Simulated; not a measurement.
Crystal: Ga.

```
CELL_PARAMETERS angstrom
1.38300 -4.02650 0.00000
1.38300 4.02650 0.00000
-0.11745 0.00000 3.32993
ATOMIC_POSITIONS crystal
Ga 0.13100 0.86900 0.75000
Ga 0.86900 0.13100 0.25000
```

This isn't the form of Ga at room conditions, which is orthorhombic.

Base run:

* Program: an electronic-structure code
* Functional: r2SCAN
* Potentials or basis: all-electron LAPW, scalar-relativistic
* Cutoff: 256 eV (chosen from the basis error)
* Basis error allowed: 0.001 eV/atom
* k mesh: 10 × 10 × 8
* Occupations: fermi-dirac, width 0.05 eV
* Spin: no spin polarisation

Its results: pressure -1.4 GPa; largest force 0.215 eV/Å.

Q: The run is repeated on the same cell with these changes: functional from r2SCAN to PBEsol. What comes out?

A: Pressure -1.9 GPa; largest force 0.196 eV/Å.

Wall-clock times with 2 atoms in the input: PBEsol band structure, 48 s; r2SCAN band structure, 56 s. They ran on one thread of Arm Neoverse V2. This isn't a like-for-like benchmark. The hosts were shared with other jobs. The program was a development build.
